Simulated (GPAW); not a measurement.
Input of a GPAW 26.7.0 run:

Contents of run.py:

```python
from ase import Atoms
from ase.calculators.mixing import SumCalculator
from ase.filters import FrechetCellFilter
from ase.io import write
from ase.optimize import BFGS
from dftd3.ase import DFTD3
from gpaw import GPAW, PW, setup_paths

setup_paths.insert(0, '.')

atoms = Atoms(['In', 'Pd'],
              cell=[[3.27188478, 0.0, 0.0],
                    [0.0, 3.27188478, 0.0],
                    [0.0, 0.0, 3.27188478]],
              scaled_positions=[[0.0, 0.0, 0.0],
                                [0.5, 0.5, 0.5]],
              pbc=True)

calc = GPAW(mode=PW(600),
            xc='PBEsol',
            kpts={'size': (8, 8, 8), 'gamma': True},
            occupations={'name': 'fermi-dirac', 'width': 0.05},
            nbands=26,
            convergence={'density': 1e-05, 'forces': 0.0001},
            maxiter=150,
            txt='gpaw.txt')
atoms.calc = SumCalculator([calc, DFTD3(method='pbesol', damping='d3bj')])
opt = BFGS(FrechetCellFilter(atoms), trajectory='relax.traj', logfile='-')
done = opt.run(fmax=0.02, steps=60)
calc.write('gs.gpw')
write('result.traj', atoms)
print('Converged:', done)
print('Cell:', atoms.cell.cellpar().round(4))
print('Volume:', round(atoms.get_volume(), 4))
print(atoms.get_scaled_positions().round(5))
```

Potentials or basis: PAW data sets generated in the run's folder for this functional, pw.

Launch:

```console
$ gpaw-setup -f PBEsol In Pd
$ OMP_NUM_THREADS=1 python run.py
```

(1) Estimate the relaxed volume.

(2) What does it give for the dispersion energy per atom?

Results:

(1) 16.49 Å³/atom.

(2) -0.566 eV.

Caveat: the real-space grid changes only in steps as the cell moves; pairwise dispersion overbinds metals, which lowers pressure and volume.

The PBEsol+D3(BJ) cell relaxation behind this (2 atoms in its input) needed 66 s (wall time) on one thread of Arm Neoverse V1. The host was shared, so the time is rough.
